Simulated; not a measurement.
Here is a calculation.

File input.yaml:

```yaml
crystal:
  lattice:
    - [-2.139, 2.139, 4.915]
    - [2.139, -2.139, 4.915]
    - [2.139, 2.139, -4.915]
  atoms:
    - { symbol: Ir, position: [0.6553, 0.6553, 0.0] }
    - { symbol: La, position: [0.0, 0.0, 0.0] }
    - { symbol: Si, position: [0.4112, 0.4112, 0.0] }
    - { symbol: Si, position: [0.2615, 0.7615, 0.5] }
    - { symbol: Si, position: [0.7615, 0.2615, 0.5] }
hamiltonian:
  xc: pbesol
  pseudopotentials: { kind: paw }
kpoints:
  mp_grid: { grid: [7, 7, 7] }
scf:
  occupations: { method: fermi_dirac, width: 0.05 }
output:
  forces: true
  stress: true
  eigenvalues: true
  write_density: true
  write_potential: true
  elf: true
  volumetric_format: npy
relax:
  f_tol: 0.01
  max_steps: 40
  cell: { stress_tol: 0.05 }
```

Potentials or basis: built-in PAW.

Launch:

```console
$ dft run input.yaml --threads 2 --pin off --max-ram 5632MiB --backend cpu --events-out ev --progress --plain --runs-dir out
```

Problem. Predict the relaxed volume.

Solution. 17.75 Å³/atom.

Problem. What does it give for the space group after relaxing (to 0.05 Å)?

Solution. I4mm (No. 107).

Problem. Predict the relaxed cell.

Solution. a = 5.754 Å, b = 5.754 Å, c = 5.754 Å, α = 136.61°, β = 136.61°, γ = 63.03°.

Problem. What does it give for the band gap on the k mesh?

Solution. None (metal or under the smearing width).

The path:
| step | energy change (eV) | largest force (eV/Å) | volume (Å³) |
| --- | --- | --- | --- |
| 1 | 0.0000 | 0.3407 | 89.95 |
| 2 | -0.0093 | 0.2062 | 88.34 |
| 3 | -0.0126 | 0.0424 | 88.70 |
| 4 | -0.0127 | 0.0386 | 88.77 |
| 5 | -0.0128 | 0.0087 | 88.77 |
| 6 | -0.0126 | 0.0087 | 88.77 |

Caveat: the plane-wave basis is chosen anew once the cell has moved, so the energies of steps on either side of that aren't comparable; the PAW data sets come from PBE, with cores solved anew for the run's functional, which leaves a small shift of forces and pressure. Spin-orbit coupling is left out, which matters for the levels of Ir, La.

The PBEsol cell relaxation behind this (5 atoms in its input) needed 74 s of wall time on 2 threads of Arm Neoverse N1, with a peak memory of 0.43 GiB. The host was shared with other jobs. The program was a development build.
